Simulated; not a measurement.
# GaAs: the effect of functional

GaAs:

```xyz
4
Lattice="4.0200 0.0000 0.0000 -2.0100 3.4815 0.0000 0.0000 0.0000 6.6297" Properties=species:S:1:pos:R:3 pbc="T T T"
As    2.0100    1.1605    5.7945
As    0.0000    2.3210    2.4796
Ga    2.0100    1.1605    3.3148
Ga    0.0000    2.3210    6.6296
```

Measurements of this composition are mostly on another form, of space group No. 216.

The cell isn't the ideal one: volume scaled by 1.02.

Alike in all runs:

```yaml
Program: an electronic-structure code
Task: single point
Potentials_or_basis: all-electron LAPW, scalar-relativistic
Basis_error_allowed: 0.002 eV/atom
k_mesh: 8 × 8 × 4
Occupations: fermi-dirac, width 0.05 eV
Spin: no spin polarisation
```

Question: One run gave: gap on the mesh 0.10 eV; pressure -3.5 GPa. Which functional did it use?
A. PBEsol
B. r2SCAN
C. LDA

Answer: C.

```csv
functional,cutoff,gap on the mesh (eV),pressure (GPa)
LDA,286 eV (chosen from the basis error),0.10,-3.5
PBEsol,286 eV (chosen from the basis error),0.26,-1.6
r2SCAN,285 eV (chosen from the basis error),0.81,-1.3
```

A k mesh can miss the band edges.

Wall time of the runs with 4 atoms in the input: LDA single point, 42 s; PBEsol single point, 44 s; r2SCAN single point, 47 s. They ran on 2 threads of Arm Neoverse V1. Each time covers all that its run computed. The hosts were shared, so the times are rough. The program was a development build.
